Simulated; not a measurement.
## Sensitivity of the gradients in SiO2 to the input

This input was run with an electronic-structure code:

```yaml
crystal:
  lattice:
    - [-5.1085, 3.97895, 2.47825]
    - [5.1085, -3.97895, 2.47825]
    - [5.1085, 3.97895, -2.47825]
  atoms:
    - { symbol: Si, position: [0.8566, 0.60183, 0.45843] }
    - { symbol: Si, position: [0.1434, 0.39817, 0.54157] }
    - { symbol: Si, position: [0.8566, 0.89817, 0.75477] }
    - { symbol: Si, position: [0.1434, 0.10183, 0.24523] }
    - { symbol: O, position: [0.87536, 0.7641, 0.26992] }
    - { symbol: O, position: [0.49418, 0.60544, 0.73008] }
    - { symbol: O, position: [0.87536, 0.10544, 0.61126] }
    - { symbol: O, position: [0.49418, 0.2641, 0.38874] }
    - { symbol: O, position: [0.9661, 0.79157, 0.67453] }
    - { symbol: O, position: [0.11704, 0.29157, 0.32547] }
    - { symbol: O, position: [0.09431, 0.59431, 0.5] }
    - { symbol: O, position: [0.09431, 0.09431, 0.0] }
kpoints:
  mp_grid: { grid: [5, 5, 5] }
scf:
  occupations: { method: fermi_dirac, width: 0.02 }
  algorithm: direct_min
  eigensolver: { kind: davidson }
hamiltonian:
  xc: pbe
  pseudopotentials: { kind: paw }
output:
  forces: true
  stress: true
  populations: true
  efg: { quadrupole_moments_barn: { O: -0.02558 }, contact_densities: true }
basis:
  precision: f64
accuracy: low
```

It converged. Of its output the block on the nuclei alone is shown, without the SCF iterations, energies, forces and stress (one atom of each set):

```
--- PAW observables at the nuclei: V_zz in 10²¹ V/m², potentials from the cell's mean, atoms counted from 1 ---
  atom   1  Si V_zz =    +0.705833   η = 0.8915   by run symmetry: allowed
            electrostatic potential = -1352.195558 V   contact ρ = 12801.513460 e/Å³
  atom   5  O  V_zz =    +8.796529   η = 0.3408   by run symmetry: allowed   C_q = -5.4408 MHz
            electrostatic potential = -616.527162 V   contact ρ = 2154.112279 e/Å³
  atom   9  O  V_zz =    +8.916243   η = 0.2662   by run symmetry: allowed   C_q = -5.5149 MHz
            electrostatic potential = -616.534369 V   contact ρ = 2153.962425 e/Å³
  atom  11  O  V_zz =    +9.523338   η = 0.1774   by run symmetry: allowed   C_q = -5.8904 MHz
            electrostatic potential = -616.495342 V   contact ρ = 2153.481356 e/Å³
```

Problem. Can these gradients be trusted, and how do they compare with a run on standard settings?

Solution. They agree with the standard run. Against the standard input the change is `scf.algorithm`: not typed → direct_min; `scf.eigensolver.kind`: not typed → davidson; `basis.precision`: not typed → f64; `accuracy`: not typed → low. A site carries the number of its first atom; V_zz in 10²¹ V/m².

| site | atom | V_zz standard | η standard | V_zz here | η here |
| --- | --- | --- | --- | --- | --- |
| Si | 1 | 0.71 | 0.89 | 0.71 | 0.89 |
| O5 | 5 | 8.80 | 0.34 | 8.80 | 0.34 |
| O9 | 9 | 8.92 | 0.27 | 8.92 | 0.27 |
| O11 | 11 | 9.52 | 0.18 | 9.52 | 0.18 |

All printed values agree. SCF iterations: 7 and 6. In the changed run the accuracy preset is low, yet the gradients stay close to the reference.

On the reference run: The largest force is 0.4 eV/Å, so the atoms aren't at the calculated equilibrium and relaxing them would move these values.

Run times: of two timed runs behind this (inputs of 12 atoms), the shorter took 27 s of wall time and the longer 61 s, on one thread of Arm Neoverse V2. Launch command: `dft run input.yaml --threads 1 --pin off --max-ram 2560MiB --backend cpu --events-out ev --progress --plain --runs-dir out`. The hosts were shared with other jobs. The program was a development build.
